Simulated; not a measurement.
# BaThF6 (P-6m2): a single-point run

The task is a single-point run on BaThF6 (P-6m2). The structure is shown as the input types it.

Program: an electronic-structure code. Level of theory: DFT PBE, scalar-relativistic, plane waves, PAW. These are calculated values, not measurements.

6 further runs of the same task are left out: 6 set aside as unsound or not needed.

### 1 The starting structure

Symmetry: P-6m2, No. 187, hexagonal system. The conventional cell has a = 4.272 Å, b = 4.272 Å, c = 7.854 Å, α = 90.00°, β = 90.00°, γ = 120.00°. Ba (site symmetry -6m2) has 5 F at 2.47 to 2.77 Å as nearest neighbours. F (site symmetry -6m2) is surrounded by 3 Ba at 2.47 Å. F (site symmetry -6m2) has 3 Th at 2.47 Å as nearest neighbours. F (site symmetry 3m) has 7 F at 2.32 to 2.72 Å and 3 Th at 2.72 Å and 1 Ba at 2.77 Å as nearest neighbours. Around F (site symmetry 3m) lie 1 Th at 2.20 Å. Around Th (site symmetry -6m2) lie 5 F at 2.20 to 2.47 Å.

As a file:

```cif
data_structure
_symmetry_space_group_name_H-M 'P-6m2'
_symmetry_Int_Tables_number 187
_cell_length_a 4.2717
_cell_length_b 4.2717
_cell_length_c 7.8540
_cell_angle_alpha 90.000
_cell_angle_beta 90.000
_cell_angle_gamma 120.000
_cell_volume 124.12
loop_
_atom_site_label
_atom_site_type_symbol
_atom_site_symmetry_multiplicity
_atom_site_Wyckoff_symbol
_atom_site_fract_x
_atom_site_fract_y
_atom_site_fract_z
_atom_site_occupancy
Ba1 Ba 1 e 0.66667 0.33333 0.00000 1
F1 F 1 a 0.00000 0.00000 0.00000 1
F2 F 1 b 0.00000 0.00000 0.50000 1
F3 F 2 i 0.66667 0.33333 0.35251 1
F4 F 2 h 0.33333 0.66667 0.21978 1
Th1 Th 1 d 0.33333 0.66667 0.50000 1
```

### 2 Running it

input.yaml

```yaml
crystal:
  lattice:
    - [4.271716181214, 0.0, 0.0]
    - [-2.135858090607, 3.699414730688, 0.0]
    - [0.0, 0.0, 7.8539919421]
  atoms:
    - { symbol: Ba, position: [0.6666666666667, 0.3333333333333, 0.0], spin: 2.0 }
    - { symbol: F, position: [0.0, 0.0, 0.0] }
    - { symbol: F, position: [0.0, 0.0, 0.5] }
    - { symbol: F, position: [0.6666666666667, 0.3333333333333, 0.3525134781] }
    - { symbol: F, position: [0.3333333333333, 0.6666666666667, 0.2197810404] }
    - { symbol: F, position: [0.3333333333333, 0.6666666666667, 0.7802189596] }
    - { symbol: F, position: [0.6666666666667, 0.3333333333333, 0.6474865219] }
    - { symbol: Th, position: [0.3333333333333, 0.6666666666667, 0.5] }
basis:
  ecutwfc: 420
  ecutrho_ratio: 4
kpoints:
  mp_grid: { grid: [6, 6, 4] }
hamiltonian:
  xc: pbe
scf:
  occupations: { method: gaussian, width: 0.05 }
  max_iter: 75
output:
  forces: true
  stress: true
```

The run is started by

```bash
$ dft run input.yaml --threads 8 --pin off --max-ram 12288MiB --backend cpu --events-out ev --progress --plain --runs-dir out
```

The log of the run:

```text
Error: inconsistent input (magnetization.spin_polarized): false but per-atom `spin:`, `per_species`, `initial_magnetization`, `magnetic_field`, or `spin_locking` is set
```

It took 0.02 s on 8 threads of Arm Neoverse V2, shared host; peak memory 0.03 GiB.

### 3 What went wrong

The program refused the input before any cycle. It says: «inconsistent input (magnetization.spin_polarized): false but per-atom `spin:`, `per_species`, `initial_magnetization`, `magnetic_field`, or `spin_locking` is set»

The atoms carry spins in the input while the run has one spin channel.

Fix: switch spin polarisation on, or remove the moments.

### 4 What came out

| quantity | value |
| --- | --- |
| ending | refused |
| cause | moments without spin polarisation |

What this shows: The run has to be repeated with the input mended.
